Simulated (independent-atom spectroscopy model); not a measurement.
# Microprobe k-ratios of CaGeP₂O₈

Material: CaGeP₂O₈, density 3.486 g/cm³ (from a DFT-relaxed cell). k-ratios are calculated against notional pure-element standards by Monte Carlo with 8000 tracks; absorption is included, secondary fluorescence is not, and H to Be give no line. Absorption of lines under 1 keV comes from tables that are poor there, so their k-ratios are uncertain by tens of per cent; lines near an edge of the matrix are ill-defined too.

Input settings:

```yaml
task: "epma"
elements: ["Ca", "Ge", "P", "O"]
counts: [1, 1, 2, 8]
density: 3.486   # g/cm^3
beam_energy: 25.0   # keV
take_off_angle: 52.5   # deg
```

Beam 25 keV at normal incidence, take-off angle 52.5°.

```
 line  mass share (%)  k-ratio  k / mass fraction  escaping fraction  mean depth (nm)
Ca Kα            13.2    0.118               0.89               0.84             1200
Ge Lα            24.0    0.137               0.57               0.36             1300
 P Kα            20.5    0.136               0.66               0.58             1300
 O Kα            42.3    0.104               0.25               0.11             1400
```

Run: 1.1 s of CPU time on 1 thread of Intel(R) Xeon(R) Processor @ 2.60GHz (shared host), peak memory 0.87 GiB. The time includes the standards where they had not yet been cached.
